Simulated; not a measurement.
## ZrS3: equation of state with PBEsol

The system is ZrS3.

```
Zr S
1.0
     5.17848    0.00000    0.00000
     0.00000    3.65162    0.00000
    -1.18822    0.00000    9.12082
Zr S
2 6
Direct
  0.71524 0.25000 0.34821
  0.28476 0.75000 0.65179
  0.47662 0.75000 0.17619
  0.52338 0.25000 0.82381
  0.76214 0.75000 0.55279
  0.23786 0.25000 0.44721
  0.12574 0.25000 0.82409
  0.87426 0.75000 0.17591
```

The cell comes from a database or a generator and needn't be the stable form of this composition.

- Program: an electronic-structure code
- Task: equation of state
- Functional: PBEsol
- Potentials or basis: built-in PAW
- Cutoff: 420 eV
- Density cutoff: 1680 eV
- k mesh: 5 × 7 × 3
- Occupations: fermi-dirac, width 0.05 eV
- Spin: no spin polarisation

* Equilibrium volume: 21.01 Å³/atom
* Bulk modulus at fixed shape and positions: 98 GPa
* Pressure derivative of the bulk modulus: 4.2

Energy against volume, from the lowest point:
```csv
volume (Å³/atom),energy (meV/atom)
20.266,8.43
20.697,1.30
21.128,0.00
21.559,3.96
21.990,12.63
22.422,25.55
22.853,42.29
```

All runs of the series together: 29 s on 4 threads of Arm Neoverse V1, on a shared host.

Caveat: the cell was scaled at fixed shape and fractional positions, which overstates the stiffness of a crystal with free parameters, most of all of layers and chains; this functional lacks dispersion, which binds the layers, so the pressure and a relaxed spacing across them are unreliable.
